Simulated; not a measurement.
## MgCu$_{3}$: how the energy converges with the cutoff

MgCu$_{3}$, I4/mmm, a = 3.718 Å, c = 7.456 Å. The structure is a Materials Project entry; whether it is the stable form wasn't checked. The program: PBE, PAW, cutoff varied, Γ-centred 16×16×16 mesh on 4 atoms, Gaussian smearing 0.10 eV; no spin polarisation. Single points at one geometry, the cutoff alone changed; ΔE is the energy at zero smearing over the run at 600 eV. The runs up to 350 eV lie under the cutoff recommended for these PAW datasets.

```tsv
cutoff (eV)	ΔE (meV/atom)
200	12066.96
250	?
300	205.88
350	12.19
420	2.20
500	0.43
```

Q: Assume ΔE falls exponentially with the cutoff, fit y = ln ΔE against x, the cutoff in eV, to the other rows, and predict the missing value.

A: y = 9.398, 5.327, 2.501, 0.788, -0.844. Means x = 354.0, y = 3.4340; Σ(Δx)² = 52320, ΣΔxΔy = -1816; the slope is their ratio. y = 15.72 − 0.03471 x, a factor of ten per 66 eV. At 250 eV this gives ΔE = 1144.24 meV/atom. The run gave 1938.29, a ratio of 0.59. Between neighbouring rows the decay runs from a factor of ten per 41 eV to one per 113 eV, so one exponential is only a rough guide. The fast fall gives way to a slow tail, so a fit to low cutoffs promises convergence too early.

Run times: 7 of the runs behind this (PBE single point; inputs of 4 atoms) took 8.3 to 30 s of wall time each (median 13 s), on 2 threads (processor not recorded). The program was a development build.
